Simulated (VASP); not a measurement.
Write the native input for VASP 6.6.1 that does the following.

| Item | Value |
| --- | --- |
| Task | relaxation of the atoms |
| Functional | PBEsol |
| Dispersion | D3(BJ) |
| Potentials or basis | VASP PAW PBE potentials, release 64 (Ta, C) |
| Cutoff | 500 eV |
| k mesh | 7 × 7 × 7 |
| Occupations | gaussian, width 0.05 eV |
| Spin | spin-orbit coupling, no magnetisation |
| Atoms held fixed (from 0) | [0] |
| Further INCAR settings | ALGO = Normal; EDIFF = 1e-06; IBRION = 2; EDIFFG = -0.01; NSW = 40 |

The structure of TaC lies in POSCAR:

```
TaC
1.0
   -0.0285290000      2.2071230000      2.2080010000
    2.2229300000     -0.0309740000      2.2104460000
    2.2119670000      2.1986050000     -0.0200110000
Ta C
1 1
Selective dynamics
Direct
    0.0000000000      0.0000000000      0.0000000000  F F F
    0.5000000000      0.5000000000      0.5000000000  T T T
```

The cell isn't the ideal one: cell strained at random at fixed volume.

The input as run:

INCAR

```
ALGO = Normal
EDIFF = 1E-6
EDIFFG = -0.01
ENCUT = 500
GGA = PS
GGA_COMPAT = False
IBRION = 2
ISIF = 2
ISMEAR = 0
IVDW = 12
LASPH = True
LCHARG = False
LMAXMIX = 4
LORBIT = 11
LREAL = False
LSORBIT = True
LWAVE = False
MAGMOM = 0 0 0 0 0 0
NELM = 80
NSW = 40
PREC = Accurate
SIGMA = 0.05
```

KPOINTS

```
k-points
0
Gamma
  7 7 7
```

Potentials or basis: VASP PAW PBE potentials, release 64 (Ta, C).

The run is started by

```sh
$ cat potpaw_PBE.64/Ta/POTCAR potpaw_PBE.64/C/POTCAR > POTCAR
$ mpirun -np 1 vasp_ncl > vasp.out
```

It gave:

```yaml
Pressure_after_relaxing: -8.1 GPa
Valence_electrons_inside_the_program's_atomic_spheres: Ta 5.20; C 2.44
Dispersion_energy_per_atom: -0.461 eV
```

Caveat: the relaxation stopped at its first step, so nothing moved; the PAW data sets were made with another functional, which shifts forces and pressure a little.

Run time: 40 s on 1 thread of Intel(R) Xeon(R) 6975P-C (Granite Rapids), on a shared host, peak memory 0.27 GiB.
